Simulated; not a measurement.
Wanted: the native input for a run.

```yaml
Task: single point
Functional: HSE06 form with a typed share of exact exchange
Potentials_or_basis: built-in PAW
Cutoff: "420 eV (not typed: the program's choice for these potentials)"
k_mesh: 4 × 4 × 3
Occupations: fermi-dirac, width 0.05 eV
Spin: no spin polarisation
Screening_1/Å: 0.2
Share_of_exact_exchange: 0.3
```

ZnCdSe2:

```
CELL_PARAMETERS angstrom
4.15045 0.00000 0.00000
0.00000 4.15045 0.00000
0.00000 0.00000 5.96197
ATOMIC_POSITIONS crystal
Cd 0.00000 0.00000 0.00000
Se 0.50000 0.00000 0.27392
Se 0.00000 0.50000 0.72608
Zn 0.50000 0.50000 0.50000
```

The cell comes from a database or a generator and needn't be the stable form of this composition.

One way to write it, as run:

input.yaml

```yaml
crystal:
  lattice:
    - [4.15045226, 0.0, 0.0]
    - [0.0, 4.15045226, 0.0]
    - [0.0, 0.0, 5.96197231]
  atoms:
    - { symbol: Cd, position: [0.0, 0.0, 0.0] }
    - { symbol: Se, position: [0.5, 0.0, 0.27392259] }
    - { symbol: Se, position: [0.0, 0.5, 0.72607741] }
    - { symbol: Zn, position: [0.5, 0.5, 0.5] }
hamiltonian:
  xc: { exchange: pbe, correlation: pbe, exx: { coeff: 0.3, omega: 0.2 } }
  pseudopotentials: { kind: paw }
kpoints:
  mp_grid: { grid: [4, 4, 3] }
scf:
  occupations: { method: fermi_dirac, width: 0.05 }
output:
  forces: true
  stress: true
  eigenvalues: true
```

Potentials or basis: built-in PAW.

Command:

```sh
$ dft run input.yaml --threads 2 --pin off --max-ram 5632MiB --backend cpu --events-out ev --progress --plain --runs-dir out
```

Results of the run:

- Pressure: 0.4 GPa
- Largest force: 0.110 eV/Å
- Band gap on the k mesh: 2.04 eV, direct

Caveat: odd divisions of the mesh miss points on the zone boundary, where band edges often lie, so the gap on the mesh can be too wide; the PAW data sets come from PBE, with cores solved anew for the run's functional, which leaves a small shift of forces and pressure; the thresholds are loose for stress.

It took 47 s on 2 threads of Arm Neoverse V2, on a shared host, peak memory 1.7 GiB.
